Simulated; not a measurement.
LaYO3: field gradients at two levels of theory

Cell: a computed structure from the Materials Project (it need not be an observed phase), atoms as given.

Space group Pnma (No. 62); a = 6.1236, b = 8.6109, c = 5.9159 Å.

```
site  Wyckoff  site symmetry       x       y       z
  La       4c            .m.  0.4523  0.2500  0.9841
   Y       4a             -1  0.0000  0.0000  0.0000
  O9       8d              1  0.1930  0.0709  0.6911
 O17       4c            .m.  0.0627  0.2500  0.1327
```

One atom of each set is listed.

First run. The numbers come from a DFT calculation (PBE, plane waves and PAW, scalar-relativistic, 420 eV cutoff, Γ-centred 4×3×4 k-points, Fermi–Dirac smearing 0.02 eV).

```tsv
site	V_zz (10²¹ V/m²)	η
La	-16.20	0.59
Y	4.36	0.59
O9	2.44	0.15
O17	-0.45	0.82
```

Second run. The same atoms and settings, except that the functional is r2SCAN and the cutoff is 500 eV.

Task: What does the second run give?

Result: 

```json
{"site": "La", "V_zz": "-16.51", "η": "0.60", "change of V_zz": "-0.31"}
{"site": "Y", "V_zz": "4.37", "η": "0.60", "change of V_zz": "+0.01"}
{"site": "O9", "V_zz": "2.49", "η": "0.16", "change of V_zz": "+0.05"}
{"site": "O17", "V_zz": "0.43", "η": "0.65", "change of V_zz": "–"}
```

The largest change of V_zz along a kept axis is on La, from -16.20 to -16.51. In per cent, |V_zz| changes by +2 on La, 0 on Y, +2 on O (all sites that start above 0.5). On O17 the largest principal value lies along another axis in the second run, so the two V_zz can't be compared directly.

Without spin–orbit coupling (the program notes it for La and Y) the gradients can shift by some per cent, and by up to a factor of two, as the program warns.

Run times: of two timed runs behind this (inputs of 20 atoms), the shorter took 63 s of wall time and the longer 1.8 min, on one thread of Intel Xeon Platinum 8488C (Sapphire Rapids). Launch command: `dft run input.yaml --threads 1 --pin off --max-ram 2560MiB --backend cpu --events-out ev --progress --plain --runs-dir out`. The hosts were shared with other jobs. The program was a development build.
